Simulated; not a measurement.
SbAs: a sweep of one setting

```
Sb As
1.0
     2.01275    1.16206    3.61233
    -2.01275    1.16206    3.61233
     0.00000   -2.32412    3.61233
Sb As
1 1
Cartesian
  0.0000 0.0000 5.4185
  0.0000 0.0000 0.0000
```

Atom numbers follow the list: Sb1, As2.

The cell is COD entry 9001315, as deposited and not checked against the literature; nothing was relaxed.

Spin–orbit coupling is left out, though it moves levels of the heavy atoms by tenths of an eV or more.

The calculation used an electronic-structure code, DFT, PBE, all-electron LAPW, scalar-relativistic.

Sampling and basis: a Γ-centred 11×11×11 k mesh, Fermi–Dirac smearing of 0.05 eV, basis error target 1 meV/atom, no spin polarisation. One setting is then changed at a time.

```tsv
k mesh	free energy less the base's (meV/atom)	P (GPa)	cutoff chosen (eV)
11×11×11 (base)	0.0	-1.06	205
3×3×3	-56.4	0.37	205
6×6×6	2.9	-1.03	205
8×8×8	?	?	205
15×15×15	0.6	-1.08	205
```

**Question.** Fill in "free energy less the base's (meV/atom)" for the row "8×8×8".

**Answer.** -0.6.

**Question.** Give the missing entry: row "8×8×8", column "P (GPa)".

**Answer.** -1.22.

Cost: 5 timed runs behind this (inputs of 2 atoms) took 2.9 to 70 s of wall time each (median 21 s), on one thread of Intel Xeon Platinum 8375C (Ice Lake) or Intel Xeon Platinum 8488C (Sapphire Rapids). The hosts were shared, so the times are rough. The program was a development build.
